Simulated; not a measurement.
Ni:

```
Ni
1.0
     0.00000    1.73757    1.73757
     1.73757    0.00000    1.73757
     1.73757    1.73757    0.00000
Ni
1
Direct
  0.00000 0.00000 0.00000
```

Program: an electronic-structure code. Alike in all runs: potentials or basis all-electron LAPW, scalar-relativistic; spin collinear, ferromagnetic start; cell as given; k mesh 13 × 13 × 13; cutoff (eV) 320; basis error allowed 0.001 eV/atom.

Problem. Order these runs on this cell by their pressure, lowest first.
A. level r2SCAN; smearing fermi-dirac 0.05 eV
B. level PBE; smearing gaussian 0.017 eV
C. level revPBE; smearing fermi-dirac 0.05 eV

Solution. A (0.2 GPa), B (8.0 GPa), C (12.3 GPa).

Run times: 3 timed runs behind this took 8.8 to 25 s of wall time each, on 2 threads of Arm Neoverse V1. The hosts were shared, so the times are rough. The program was a development build.
